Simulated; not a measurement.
**Al3Cu (Pm-3m), random displacements**

Method: DFT PBEsol, scalar-relativistic, plane waves, PAW. The runs took a 420 eV cutoff, a Γ-centred 12×12×12 mesh and Gaussian smearing (0.15 eV). No spin polarisation. Energies are free energies at this smearing, counted from the undisturbed cell; pressure is positive in compression.

The starting cell (relaxed at this level; it needn't be the usual structure):

```
Al Cu
1.0
     3.89235    0.00000    0.00000
     0.00000    3.89235    0.00000
     0.00000    0.00000    3.89235
Al Cu
3 1
Direct
  0.00000 0.50000 0.50000
  0.50000 0.00000 0.50000
  0.50000 0.50000 0.00000
  0.00000 0.00000 0.00000
```

The atoms are displaced (Å, in the unstrained cell):

| atom | ux | uy | uz |
| --- | --- | --- | --- |
| Al1 | 0.093 | -0.063 | -0.228 |
| Al2 | 0.420 | -0.212 | 0.331 |
| Al3 | -0.396 | 0.012 | 0.183 |
| Cu4 | -0.117 | 0.262 | -0.286 |

Strain (Voigt, engineering shear): (-0.0149, 0.0008, 0.0149, 0.0968, 0.0056, 0.0532).

Task: What are the energy change, the stress and the forces?

Result: ΔE = 622.2 meV/atom; stress (xx, yy, zz, yz, xz, xy; compression positive) (25.02, 7.08, 26.24, 0.38, -7.55, 3.29) GPa.
```
atom Fx (eV/Å) Fy Fz
 Al1      -2.56  -0.58   3.11
 Al2      -3.62   0.60  -2.87
 Al3       3.91  -0.28  -3.26
 Cu4       2.27   0.26   3.02
```

Cost: 1 run of about 0.7 core-minutes, on AMD EPYC 9R45 (Zen 5) (shared hosts).